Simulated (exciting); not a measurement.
A run of exciting sodium:

input.xml

```xml
<input>
  <title>TaC</title>
  <structure speciespath="./" tshift="false" cartesian="true">
    <crystal scale="1.88972612463">
      <basevect>0.000000000000 2.223000000000 2.223000000000</basevect>
      <basevect>2.223000000000 0.000000000000 2.223000000000</basevect>
      <basevect>2.223000000000 2.223000000000 0.000000000000</basevect>
    </crystal>
    <species speciesfile="Ta.xml" rmt="2.3">
      <atom coord="0.000000000000 0.000000000000 0.000000000000"/>
    </species>
    <species speciesfile="C.xml" rmt="1.45">
      <atom coord="4.200861175043 4.200861175043 4.200861175043"/>
    </species>
  </structure>
  <groundstate do="fromscratch" ngridk="7 7 7" rgkmax="6.5" gmaxvr="14" lmaxapw="10" lmaxmat="10" lmaxvr="8" xctype="GGA_PBE_SOL" stype="Methfessel-Paxton 2" swidth="0.00183747" nempty="50" ValenceRelativity="iora*" epsengy="1e-05" epspot="1e-07" maxscl="60" outputlevel="normal">
    <spin spinorb="true"/>
  </groundstate>
  <properties>
    <chargedensityplot>
      <plot3d>
        <box grid="16 16 16">
          <origin coord="0 0 0"/>
          <point coord="1 0 0"/>
          <point coord="0 1 0"/>
          <point coord="0 0 1"/>
        </box>
      </plot3d>
    </chargedensityplot>
    <elfplot>
      <plot3d>
        <box grid="16 16 16">
          <origin coord="0 0 0"/>
          <point coord="1 0 0"/>
          <point coord="0 1 0"/>
          <point coord="0 0 1"/>
        </box>
      </plot3d>
    </elfplot>
    <exccplot>
      <plot3d>
        <box grid="16 16 16">
          <origin coord="0 0 0"/>
          <point coord="1 0 0"/>
          <point coord="0 1 0"/>
          <point coord="0 0 1"/>
        </box>
      </plot3d>
    </exccplot>
    <TSvdW/>
  </properties>
</input>
```

Potentials or basis: all-electron LAPW+lo, shipped species files, valence relativity iora*.

Command:

```bash
$ OMP_NUM_THREADS=1 exciting_smp
```

Hardware: 1 thread of Arm Neoverse V1, on a shared host.

Problem. How long does it take, and how much memory?

Solution. Run time: 5.6 min on 1 thread of Arm Neoverse V1, on a shared host, peak memory 0.15 GiB. Counts: scf iterations 34, plane waves 233.
